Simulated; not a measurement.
Space group Pn-3m:1 (No. 224). a = 5.647 Å, b = 5.647 Å, c = 5.647 Å, α = 90.00°, β = 90.00°, γ = 90.00°
```tsv
atom	site	symmetry	x	y	z
Zn	6d	-42.m	0.0000	0.5000	0.5000
P	4b	.-3m	0.2500	0.2500	0.2500
```

Equation of state of this Zn3P2 structure (not necessarily the ground state), with shape and atoms relaxed at each volume where symmetry leaves them free. It has no gap at any of these volumes. Computed with an electronic-structure code, DFT r2SCAN, scalar-relativistic, plane waves, PAW.

Settings: cutoff 500 eV, Γ-centred mesh 6×6×6 on the computed 10-atom cell, Gaussian smearing of 0.10 eV; no spin polarisation.

| V (Å³/atom) | E − E(largest V) (meV/atom) | P (GPa) |
| --- | --- | --- |
| 15.843 | 44.98 | 13.87 |
| 16.383 | 5.81 | 9.50 |
| 16.923 | -19.79 | 5.80 |
| 17.463 | -33.90 | 2.67 |
| 18.003 | -38.29 | 0.01 |
| 18.543 | -34.42 | -2.24 |
| 19.084 | -23.55 | -4.15 |
| 19.804 | 0.00 | -6.23 |

Fit a third-order Birch–Murnaghan equation to E(V).

V0 = 18.01 Å³/atom, B0 = 81 GPa, B0' = 4.5.

Cost: 8 runs of about 5.1 core-minutes in all, on Arm Neoverse V2 (shared hosts).